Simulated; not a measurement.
The system is BiTeBr.

```
Bi Te Br
1.0
     4.30963    0.00000    0.00000
    -2.15481    3.73224    0.00000
     0.00000    0.00000    6.80777
Bi Te Br
1 1 1
Direct
  0.00000 0.00000 0.00615
  0.33333 0.66667 0.26093
  0.66667 0.33333 0.73292
```

The cell is a database's computed one.

Base run:

```yaml
Program: an electronic-structure code
Functional: PBE0
Potentials_or_basis: built-in PAW
Cutoff: "420 eV (not typed: the program's choice for these potentials)"
k_mesh: 6 × 6 × 4
Occupations: fermi-dirac, width 0.05 eV
Spin: no spin polarisation
```

Its results: band gap on the k mesh 2.43 eV, direct; pressure -0.3 GPa; largest force 0.203 eV/Å.

The run is repeated on the same cell with these changes: functional from PBE0 to HSE06. What comes out?

Band gap on the k mesh 1.83 eV, direct; pressure -0.3 GPa; largest force 0.196 eV/Å.

Caveats: spin-orbit coupling is left out, which as a rule narrows the gap of such compounds by several tenths of an eV; this functional lacks dispersion, which binds the layers, so the pressure and a relaxed spacing across them are unreliable; the PAW data sets come from PBE, with cores solved anew for the run's functional, which leaves a small shift of forces and pressure; the thresholds are loose for stress.

Wall times with 3 atoms in the input: HSE06 band structure, 1.7 min; PBE0 band structure, 1.9 min. They ran on one NVIDIA H100 GPU, with 2 threads of AMD EPYC 7R13 (Zen 3). Each time covers all that its run computed. The hosts were shared, and the program was a development build.
